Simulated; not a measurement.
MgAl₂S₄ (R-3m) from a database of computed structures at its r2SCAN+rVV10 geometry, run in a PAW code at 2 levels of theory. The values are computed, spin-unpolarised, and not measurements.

The r2SCAN input:
```yaml
crystal:
  lattice:
    - [1.8425765457, 1.0638120646, 12.2126018747]
    - [-1.8425765457, 1.0638120646, 12.2126018747]
    - [0.0, -2.1276241293, 12.2126018747]
  atoms:
    - { symbol: Mg, position: [0.0, 0.0, 0.0] }
    - { symbol: Al, position: [0.2368782964, 0.2368782964, 0.2368782964] }
    - { symbol: Al, position: [0.7631217036, 0.7631217036, 0.7631217036] }
    - { symbol: S, position: [0.1224100312, 0.1224100312, 0.1224100312] }
    - { symbol: S, position: [0.8775899688, 0.8775899688, 0.8775899688] }
    - { symbol: S, position: [0.2957166215, 0.2957166215, 0.2957166215] }
    - { symbol: S, position: [0.7042833785, 0.7042833785, 0.7042833785] }
kpoints:
  mp_grid: { grid: [8, 8, 8] }
  band_path:
    path:
      - [0.0, 0.0, 0.0]
      - [0.5, 0.5, 0.5]
      - [0.8282748286, 0.1717251714, 0.5]
      - [0.5, -0.1717251714, 0.1717251714]
      - [0.5, 0.0, 0.0]
      - [0.3358625857, -0.3358625857, 0.0]
      - [0.6641374143, 0.0, 0.3358625857]
      - [0.5, 0.0, 0.5]
      - [0.0, 0.0, 0.5]
    npoints: 1
hamiltonian:
  xc: r2scan
scf:
  occupations: { method: fixed }
  n_extra_bands: 5
output:
  forces: true
  stress: true
  eigenvalues: true
```

Main results, then, where recorded, the levels near the gap in eV from the Fermi energy (columns number the bands from 0), one row a point of the path (Γ, T, H₂, H₀, L, S₀, S₂, F, L):
```
Crystal: 7 atoms, lattice volume = 143.632 Å³
Symmetry: 12 space group operations
Space group: R-3m (ITA 166)
```
```
Basis set: ecut = 500 eV, 3675 PW (Γ), FFT grids on a1−a3, a2−a3, a3
k-points: 65 of 512
SCF converged after 7 iterations
Free energy (F): -6640.090420 eV
Fermi energy:    4.880258 eV
--- Forces (eV/Å), atoms counted from 1 ---
  atom   1  Mg      0.00000      0.00000      0.00000
  atom   2  Al      0.00000      0.00000      0.00727
  atom   3  Al      0.00000      0.00000    -0.00727
  atom   4  S       0.00000      0.00000    -0.03631
  atom   5  S       0.00000      0.00000      0.03631
  atom   6  S       0.00000      0.00000    -0.02194
  atom   7  S       0.00000      0.00000      0.02194
--- Stress (GPa, compression-positive) ---
        0.628554       0.000000       0.000000
        0.000000       0.628554       0.000000
        0.000000       0.000000       0.557314
  P = ⅓ Tr σ = 0.6048 GPa (6.048 kbar)
```
```tsv
band_16	band_17	band_18	band_19	band_20	band_21	band_22
-0.436	-0.436	0.000	0.000	2.771	3.079	5.306
-0.435	-0.435	-0.001	-0.001	2.966	3.056	5.276
-2.337	-1.953	-1.909	-1.594	3.819	4.306	5.121
-2.337	-1.953	-1.909	-1.594	3.819	4.306	5.121
-2.030	-1.846	-1.315	-0.530	2.487	2.598	3.990
-2.343	-1.929	-1.926	-1.595	3.826	4.297	5.084
-2.343	-1.929	-1.926	-1.595	3.826	4.297	5.084
-2.392	-1.828	-1.324	-0.519	2.583	2.606	3.627
-2.030	-1.846	-1.315	-0.530	2.487	2.598	3.990
```

r2SCAN gives an indirect gap of 2.49 eV, from Γ to L; the least direct gap is 2.77 eV at Γ.

HSE06. Against the first input these blocks differ (the band path and keys that only write files left aside):
```yaml
kpoints:
  mp_grid: { grid: [4, 4, 4] }
hamiltonian:
  xc: hse06
```

```
Basis set: ecut = 420 eV, 2819 PW (Γ), FFT grids on a1−a2, a2, −a2+a3
k-points: 13 of 64
Exchange kernel: α = 0.2500, screened, ω = 0.2079 Å⁻¹, Wigner–Seitz truncation, v(0) = 1027.6446 eV·Å³, q-mesh 4×4×4
hybrid outer 1: dexx = +1.006e-2 eV, tail = 2.58e-5 eV
hybrid outer 2: dexx = +1.686e-7 eV, tail = 1.31e-8 eV, Δε = 2.62e-3 eV, ΔF = 6.84e-3 eV/Å
hybrid outer 3: dexx = +1.641e-10 eV, tail = 2.76e-10 eV, Δε = 5.01e-5 eV, ΔF = 2.24e-4 eV/Å
hybrid SCF converged: 3 outer / 14 inner (+4 warm-up)
Free energy (F): -6618.963143 eV
Fermi energy:    4.455800 eV
--- Forces (eV/Å), atoms counted from 1 ---
  atom   1  Mg      0.00000      0.00000      0.00000
  atom   2  Al      0.00000      0.00000      0.01954
  atom   3  Al      0.00000      0.00000    -0.01954
  atom   4  S       0.00000      0.00000    -0.08371
  atom   5  S       0.00000      0.00000      0.08371
  atom   6  S       0.00000      0.00000      0.01003
  atom   7  S       0.00000      0.00000    -0.01003
--- Stress (GPa, compression-positive) ---
        0.744741       0.000000       0.000000
        0.000000       0.744741       0.000000
        0.000000       0.000000       0.385808
  P = ⅓ Tr σ = 0.6251 GPa (6.251 kbar)
```
```tsv
band_16	band_17	band_18	band_19	band_20	band_21	band_22
-0.455	-0.455	0.000	0.000	3.186	3.546	5.870
-0.454	-0.454	-0.001	-0.001	3.426	3.493	5.945
-2.462	-2.028	-1.980	-1.679	4.386	4.872	5.686
-2.462	-2.028	-1.980	-1.679	4.386	4.872	5.686
-2.138	-1.895	-1.401	-0.547	2.986	3.126	4.551
-2.469	-2.004	-1.995	-1.681	4.393	4.863	5.649
-2.469	-2.004	-1.995	-1.681	4.393	4.863	5.649
-2.523	-1.887	-1.411	-0.537	3.104	3.117	4.180
-2.138	-1.895	-1.401	-0.547	2.986	3.126	4.551
```

The HSE06 gap is indirect, 2.99 eV (Γ to L), below the direct gap of 3.19 eV at Γ. With the atoms held, the mean pressure is +0.6 GPa (compression positive). The stress of a hybrid is loosely converged here.

The hybrids run on coarser meshes, which limits their stresses and small splittings of levels.

Totals of different functionals can't be compared.

Time and hardware: 5 timed runs behind this (inputs of 7 atoms) took 5.8 s to 1.9 min of wall time each (median 32 s), on 4 threads of Arm Neoverse V1. For example: r2SCAN single point, 10 s; r2SCAN+rVV10 relaxation, 68 s; HSE06 single point, 1.9 min. Launch command: `dft run input.yaml --threads 4 --pin off --max-ram 5529MiB --backend cpu --events-out ev --progress --plain --runs-dir out`. Each time covers all that its run computed. The hosts were shared, so the times are rough. The program was a development build.
